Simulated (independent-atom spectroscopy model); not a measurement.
Simulated microprobe data: single-scattering Monte Carlo (8000 tracks, Dirac elastic cross sections, Joy-Luo stopping), k-ratios against notional pure-element standards, absorption on the way out, no fluorescence or Coster-Kronig feeding. H to Be give no line.

Q: At 15 keV and take-off angle 40° a compound of density 3.395 g/cm³ gives the k-ratios Cu Kα 0.441, Cl Kα 0.499. It holds only these elements. What is its simplest formula?

A: The composition follows by iterating the matrix correction: CuCl₂, with mass fractions Cu 47.3 %, Cl 52.7 %. The matrix corrections, mass fraction over k-ratio, are Cu 1.07, Cl 1.06; the escaping fractions of the generated X-rays are Cu 0.99, Cl 0.86.

Run: 0.59 s of CPU time on 1 thread of Intel(R) Xeon(R) Processor @ 2.60GHz (shared host), peak memory 0.87 GiB. The time includes the standards where they had not yet been cached.
